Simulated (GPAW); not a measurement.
Runs of GPAW 26.7.0 on HgS. It takes space group F-43m (No. 216, cubic). Conventional cell: a = 5.852 Å, b = 5.852 Å, c = 5.852 Å, α = 90.00°, β = 90.00°, γ = 90.00°. Hg (site symmetry -43m) is surrounded by 4 S at 2.53 Å. S (site symmetry -43m) has 4 Hg at 2.53 Å as nearest neighbours. Measurements of this composition are mostly on another form, of space group No. 152.

```csv
task,level,potentials or basis,spin,k mesh,band path,band points,spin axis theta (degrees),spin axis phi (degrees),data set,gap on the mesh (eV),pressure (GPa)
band structure,vdW-DF2,"GPAW PAW data sets (gpaw-data 1.2.1), pw","SOC, no magnetisation",6 × 6 × 6,"GXWKGLUWLK,UX",100,54.7,45,-,(b),-
band structure,PBEsol,"PAW data sets generated in the run's folder for this functional, pw","SOC, no magnetisation",8 × 8 × 8,"GXWKGLUWLK,UX",60,0,0,-,0.12,1.4
band structure,PBEsol,"PAW data sets generated in the run's folder for this functional, pw",off,8 × 8 × 8,"GXWKGLUWLK,UX",60,-,-,-,-,1.4
band structure,rSCAN,"GPAW PAW data sets (gpaw-data 1.2.1), pw","SOC, no magnetisation",6 × 6 × 6,"GXWKGLUWLK,UX",80,90,45,-,0.12,3.1
band structure,LDA,"JTH PAW 2.0, LDA, pw",off,6 × 6 × 6,"GXWKGLUWLK,UX",80,-,-,"Hg jth, S jth",-,-1.3
band structure,r2SCAN,"GPAW PAW data sets (gpaw-data 1.2.1), pw","SOC, no magnetisation",6 × 6 × 6,"GXWKGLUWLK,UX",100,90,45,-,0.13,(a)
```

Alike in all rows: cell as given; cutoff (eV) 600; smearing fermi-dirac 0.05 eV.

Question: Estimate the missing entries.

Answer: (a) 3.3; (b) 0.11.

Caveats: spin-orbit coupling was added after a scalar SCF, so levels and gaps hold it while energy, forces, pressure and moments don't (some runs); this program's spin-orbit splittings come out too wide for heavy elements (some runs); the PAW data sets were made with another functional, which shifts forces and pressure a little (some runs); spin-orbit coupling is left out, which moves the levels of the heavy elements (some runs); the mesh misses the band edges, which the band path finds closer together (some runs); the program truncates these outside data sets (some runs).

A k mesh can miss the band edges, and rows without SOC leave out spin-orbit coupling on Hg.

The runs don't all hold the same shells in valence.

Runs at the PBE level aren't shown here.

Wall time of the runs with 2 atoms in the input: vdW-DF2 band structure, 22 s; LDA band structure, 27 s; rSCAN band structure, 47 s; r2SCAN band structure, 55 s; PBEsol band structure (2 runs), 56 to 57 s each. They ran on one thread of AMD EPYC 9R45 (Zen 5) or Arm Neoverse V1. The times give a sense of scale, and aren't a controlled comparison. The hosts were shared, so the times are rough.
